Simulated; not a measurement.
TlPd3, DFT, PBEsol, PAW with the program's default frozen-core files, scalar-relativistic, run on 1 thread of Arm Neoverse V2 on a shared host.

The cell comes from COD entry 1522856, which wasn't checked; take it as a given geometry. The listed cell was then made from it by scaling, straining or moving an atom.

Command: `dft run input.yaml --threads 1 --pin off --max-ram 4096MiB --backend cpu --events-out ev --progress --plain --runs-dir out`

```yaml
crystal:
  lattice:
    - [-2.131215, 2.056245, 3.7485]
    - [2.056245, -2.131215, 3.7485]
    - [2.089755, 2.089755, -3.78996]
  atoms:
    - { symbol: Tl, position: [0.0, 0.0, 0.0] }
    - { symbol: Pd, position: [0.75, 0.25, 0.5] }
    - { symbol: Pd, position: [0.25, 0.75, 0.5] }
    - { symbol: Pd, position: [0.5, 0.5, 0.0] }
kpoints:
  mp_grid: { grid: [12, 12, 12] }
scf:
  occupations: { method: fermi_dirac, width: 0.08 }
hamiltonian:
  xc: pbesol
  pseudopotentials: { kind: paw }
output:
  forces: true
  stress: true
  eigenvalues: true
  efg: { contact_densities: true }
  write_density: true
  write_potential: true
  elf: true
  volumetric_format: npy
```

Q: How large is the problem that the program sets up?

A: 476 irreducible k-points, 1251 plane waves at Γ, 41 bands.

Q: Estimate the wall time and the peak memory.

A: 72 s of wall time for 6 SCF iterations, with a peak of 1 GiB. Times on shared machines scatter by tens of per cent.

Q: And the same cell and mesh by all-electron PAW (datasets made for this crystal), asked for forces, stress, eigenvalues, efg, on the same hardware?

A: 3 min, peak memory 2.5 GiB.
